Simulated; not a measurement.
CuRhO$_{2}$ at several levels of theory

One geometry, relaxed with PBE, and single points on it; plane waves with PAW potentials, scalar-relativistic unless the row names spin-orbit coupling. Collinear spin, which adds to the cost, in r2SCAN, PBE+U (no moment survived); no spin polarisation in PBE, PBEsol. +U rows take U_eff Cu 4.00 eV on the d shells. Meshes are on the primitive cell of 4 atoms. Gaps are the least over mesh and band path; pressure is positive in compression. Smearing is Gaussian, 0.02 eV.

```cif
data_structure
_symmetry_space_group_name_H-M 'R-3m:H'
_symmetry_Int_Tables_number 166
_cell_length_a 3.1222
_cell_length_b 3.1222
_cell_length_c 17.1174
_cell_angle_alpha 90.000
_cell_angle_beta 90.000
_cell_angle_gamma 120.000
_cell_volume 144.51
loop_
_atom_site_label
_atom_site_type_symbol
_atom_site_symmetry_multiplicity
_atom_site_Wyckoff_symbol
_atom_site_fract_x
_atom_site_fract_y
_atom_site_fract_z
_atom_site_occupancy
Cu1 Cu 3 a 0.00000 0.00000 0.00000 1
Rh1 Rh 3 b 0.66667 0.33333 0.83333 1
O1 O 6 c 0.33333 0.66667 0.77454 1
```

```csv
level,cutoff (eV),k mesh,gap (eV),pressure (GPa),rough cost with bands (core-min)
PBE,420,12×12×12,0.68,0.0,1.2
```

Task: What do r2SCAN, PBE+U, PBEsol give on the same cell?

Result:
| level | cutoff (eV) | k mesh | gap (eV) | pressure (GPa) | rough cost with bands (core-min) |
| --- | --- | --- | --- | --- | --- |
| r2SCAN | 500 | 12×12×12 | 0.99 | -5.0 | 4 |
| PBE+U | 420 | 12×12×12 | 0.83 | 1.0 | 2.3 |
| PBEsol | 420 | 12×12×12 | 0.62 | -7.9 | 1 |

Hardware used for the timed runs behind this: one thread of Intel Xeon Platinum 8559C (Emerald Rapids). The hosts were shared, and the program was a development build.
